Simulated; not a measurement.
The cell comes from COD entry 9008776, which wasn't checked; take it as a given geometry.

ZrB: DFT, PBE, all-electron LAPW, scalar-relativistic.

```yaml
crystal:
  lattice:
    - [0.0, 2.325, 2.325]
    - [2.325, 0.0, 2.325]
    - [2.325, 2.325, 0.0]
  atoms:
    - { symbol: Zr, position: [0.0, 0.0, 0.0] }
    - { symbol: B, position: [0.5, 0.5, 0.5] }
kpoints:
  mp_grid: { grid: [14, 14, 14] }
  band_path:
    path:
      - [0.0, 0.0, 0.0]
      - [0.5, 0.0, 0.5]
      - [0.625, 0.25, 0.625]
      - [0.375, 0.375, 0.75]
      - [0.0, 0.0, 0.0]
      - [0.5, 0.5, 0.5]
      - [0.5, 0.25, 0.75]
      - [0.5, 0.0, 0.5]
    npoints: 8
scf:
  occupations: { method: fermi_dirac, width: 0.05 }
hamiltonian:
  xc: pbe
  pseudopotentials: { kind: all_electron, lapw: { basis_error: 0.00025 } }
output:
  forces: true
  stress: true
  eigenvalues: true
  populations: true
  dos: { projected: true, de: 0.2, e_range: [-14, 8] }
```

Output:

```
Zr: projections on atomic orbitals take those of the free atom 1s2 2s2 2p6 3s2 3p6 3d10 4s2 4p6 4d2 5s2, of charge +0.00 (hamiltonian.pseudopotentials.projection_atoms)
B: projections on atomic orbitals take those of the free atom 1s2 2s2 2p1, of charge +0.00 (hamiltonian.pseudopotentials.projection_atoms)
LAPW: plane waves up to 8.680 Å⁻¹, error target 2.5e-4 eV per atom; small_component_spin mean_spin; B in spheres of 0.994 Å, 5 of its electrons in bands, Dirac shells []; Zr in spheres of 1.331 Å, 30 of its electrons in bands, Dirac shells []
Engine: dft
Pseudopotentials: kind: all_electron
Pseudopotential: Zr, LAPW, valence charge 30, Koelling and Harmon's equation, gaussian nucleus
Pseudopotential: B, LAPW, valence charge 5, Koelling and Harmon's equation, gaussian nucleus
Functional definition: PBE
  parameter kappa = 0.804
  parameter beta = 0.06672455060314922
  exchange = pbe_x(kappa = kappa, mu = beta*pi^2/3)
  correlation = pbe_c(beta = beta)
Crystal: 2 atoms, lattice volume = 25.136 Å³
Basis set: ecut = 287.0617888096877 eV, 283 PW (Γ), exchange–correlation at level 2
Bands: 22, of which v1, the nominal top of the filled ones, is band 18 counted from 1 (17 counted from 0)
Symmetry: 48 space group operations
Space group: Fm-3m (ITA 225), of the structure as read, at distance tolerance 2.9e-5 Å
k-points: 104 of 2744
Non-local potential: Zr, projectors of the file, none
Non-local potential: B, projectors of the file, none
Initial density: superposition of atomic densities (chi_scale 0.1, normalization cell, long waves kept (reshape's long-wave potential 0.00 eV rms))
Initial wavefunctions: plane waves of lowest kinetic energy (no species holds an atomic orbital)
Functional: x = pbe(κ = 0.804, μ = 0.2195149727645171), c = pbe(β = 0.06672455060314922)
iter 1 solved again at ethr=5.42e-3 eV; its pass at ethr=1.00e-1 eV (dr2=1.90e0 eV) is discarded
SCF iter   1: F=—  HF=-98604.422782 eV  |F-HF|=—  |Δ(HF+E_count)|=         —  Δρ=7.29e-2  dr2=1.89e0  ethr=5.42e-3  ⟨swp⟩=2.0  Hψ=15240  notcnv=0
preconditioner: auto → Kerker (q_TF=auto, 2.883 Å⁻¹)  [metal: Δε(μ)=0.015 eV  Ē_g=18.198 eV  σ=0.050 eV  W_gap=0.07  n_scr=14 (ndim 8)  ℏωp=26.7 eV  f_vac=0.000  D(μ)=1.09/eV (n_scr^D=14)]
SCF iter   2: F=—  HF=-98603.723799 eV  |F-HF|=—  |Δ(HF+E_count)|=   6.99e-1  Δρ=2.83e-2  dr2=2.95e-1  ethr=5.41e-3  ⟨swp⟩=2.8  Hψ=6334  notcnv=0
SCF iter   3: F=—  HF=-98603.676322 eV  |F-HF|=—  |Δ(HF+E_count)|=   4.75e-2  Δρ=1.45e-2  dr2=7.88e-2  ethr=8.44e-4  ⟨swp⟩=2.0  Hψ=7050  notcnv=0
iter 4 solved again at ethr=1.91e-6 eV; its pass at ethr=2.25e-4 eV (dr2=6.69e-4 eV) is discarded
SCF iter   4: F=—  HF=-98603.672925 eV  |F-HF|=—  |Δ(HF+E_count)|=         —  Δρ=1.92e-3  dr2=6.71e-4  ethr=1.91e-6  ⟨swp⟩=2.1  Hψ=11662  notcnv=0
the basis was enlarged: its passes take 294.5 KiB over the memory plan, 1 of 1 planned eigensolver slots
SCF iter   5: F=—  HF=-98603.671970 eV  |F-HF|=—  |Δ(HF+E_count)|=   9.55e-4  Δρ=1.04e-3  dr2=2.62e-4  ethr=1.91e-6  ⟨swp⟩=2.0  Hψ=6609  notcnv=0
SCF iter   6: F=—  HF=-98603.671965 eV  |F-HF|=—  |Δ(HF+E_count)|=   5.23e-6  Δρ=3.69e-4  dr2=4.61e-5  ethr=7.48e-7  ⟨swp⟩=2.0  Hψ=6607  notcnv=0
SCF iter   7: F=—  HF=-98603.671961 eV  |F-HF|=—  |Δ(HF+E_count)|=   4.36e-6  Δρ=6.19e-5  dr2=1.03e-6  ethr=1.32e-7  ⟨swp⟩=2.0  Hψ=6607  notcnv=0
SCF iter   8: F=—  HF=-98603.671961 eV  |F-HF|=—  |Δ(HF+E_count)|=   1.17e-7  Δρ=2.01e-5  dr2=1.09e-7  ethr=2.93e-9  ⟨swp⟩=2.1  Hψ=6620  notcnv=0
SCF iter   9: F=-98603.671961 eV  HF=-98603.671961 eV  |F-HF|=1.02e-9  |Δ(HF+E_count)|=   1.62e-8  Δρ=3.11e-6  dr2=1.53e-9  ethr=3.12e-10  ⟨swp⟩=2.9  Hψ=6850  notcnv=0
SCF 1 converged in 9 iterations: F = -98603.671961 eV  dr2 = 1.53e-9
NSCF: frozen V_eff on 57 k-points
SCF converged after 9 iterations
Free energy (F): -98603.671961 eV
Harris-Foulkes:  -98603.671961 eV  (|F-HF|=1.02e-9)
Internal energy: -98603.663131 eV  (E = F + TS)
E sigma→0 (E₀):  -98603.667546 eV
Entropy (-TS):   -0.008830 eV (-4.415 meV/atom)
Fermi energy:    16.271913 eV
--- Per-component energies (eV) ---
  E_band       = -4345.490908
  E_kinetic    = 101839.007309
  E_xc         = -3225.078103
  E_electrostatic = -197217.592338  (all electrons and nuclei)
  E_smearing   = -0.008830  (= −TS)
  E_closure    = 0.000000  (closes the sum)
  E_atoms      = -98589.298602  (free atoms, spherical and without spin; not in F)
  Σ components = -98603.671961   (vs F -98603.671961, Δ=0.00e0)
  Basis errors (estimates in eV, not in F): energy 9.0e-5 per atom: plane waves 7.9e-5 (4.5e-5 summed), levels above the bands 7.3e-37, relativity 1.0e-8, radial functions 1.1e-5, core shells 3.5e-13; eigenvalues (radial functions only) 1.1e-6; not estimated: angular momenta, meshes, grids; target (lapw.basis_error) 2.5e-4; muffin-tin radii B 0.994 Å, Zr 1.331 Å
--- Forces (eV/Å), atoms counted from 1 ---
  atom   1  Zr    -0.00000000    -0.00000000     0.00000000
  atom   2  B      0.00000000    -0.00000000     0.00000000
  max |Σ_I F_I| component: 9.20e-31 eV/Å
--- Stress (GPa, compression-positive) ---
       34.843950      -0.000000       0.000000
       -0.000000      34.843950       0.000000
        0.000000       0.000000      34.843950
  P = ⅓ Tr σ = 34.8439 GPa (348.439 kbar)
--- Band table (eV; the first three rows and the last of 104) ---
  k-point 0: bands = ["-380.0791", "-292.9610", "-292.9610", "-292.9610", "-155.1926", "-150.1232", "-150.1232", "-150.1232", "-150.1102", "-150.1102", "-30.4780", "-8.2251", "-8.2251", "-8.2251", "7.9612", "18.2111", "18.2111", "18.2111", "19.9883", "19.9883", "20.1042", "20.1042"]
  k-point 1: bands = ["-380.0791", "-292.9610", "-292.9610", "-292.9610", "-155.1926", "-150.1232", "-150.1232", "-150.1232", "-150.1102", "-150.1102", "-30.4721", "-8.2763", "-8.2298", "-8.2298", "8.1017", "17.7742", "18.1272", "18.1272", "19.0097", "19.0097", "20.3318", "21.4420"]
  k-point 2: bands = ["-380.0791", "-292.9610", "-292.9610", "-292.9610", "-155.1926", "-150.1232", "-150.1232", "-150.1232", "-150.1102", "-150.1102", "-30.4556", "-8.4173", "-8.2430", "-8.2430", "8.5047", "16.8803", "17.3982", "17.3982", "19.0012", "19.0012", "20.6876", "22.9902"]
  k-point 103: bands = ["-380.0791", "-292.9610", "-292.9610", "-292.9610", "-155.1926", "-150.1232", "-150.1232", "-150.1232", "-150.1102", "-150.1102", "-30.3168", "-8.8842", "-8.7670", "-8.5682", "10.7214", "15.2321", "15.4263", "15.4648", "20.9378", "22.0029", "23.2342", "24.5387"]
--- Löwdin populations: 2 sites ---
  site symbol       q [e]
     0     Zr     39.4137
     1      B      5.5647
  spilling = 0.000480 (of n_electrons = 45.000000)
```

populations.tsv:

```
# site	symbol	l	j	q
# orbitals = lowdin
# n_electrons = 45.000000
# spilling = 0.000480
# projection_atom_Zr: 1s2 2s2 2p6 3s2 3p6 3d10 4s2 4p6 4d2 5s2
# projection_atom_B: 1s2 2s2 2p1
0	Zr	0_1S	-	1.999994
0	Zr	0_2S	-	1.999708
0	Zr	0_3S	-	1.994704
0	Zr	0_4S	-	1.902853
0	Zr	0_5S	-	0.438468
0	Zr	1_2P	-	5.999999
0	Zr	1_3P	-	5.999766
0	Zr	1_4P	-	5.949051
0	Zr	2_3D	-	9.999916
0	Zr	2_4D	-	3.129212
1	B	0_1S	-	1.989231
1	B	0_2S	-	1.105895
1	B	1_2P	-	2.469622
```

Spin polarisation is left out, and whether a magnetic state lies lower isn't shown here.

The run behind this (2 atoms in its input) took 20 s of wall time on one thread (processor not recorded). The program was a development build.
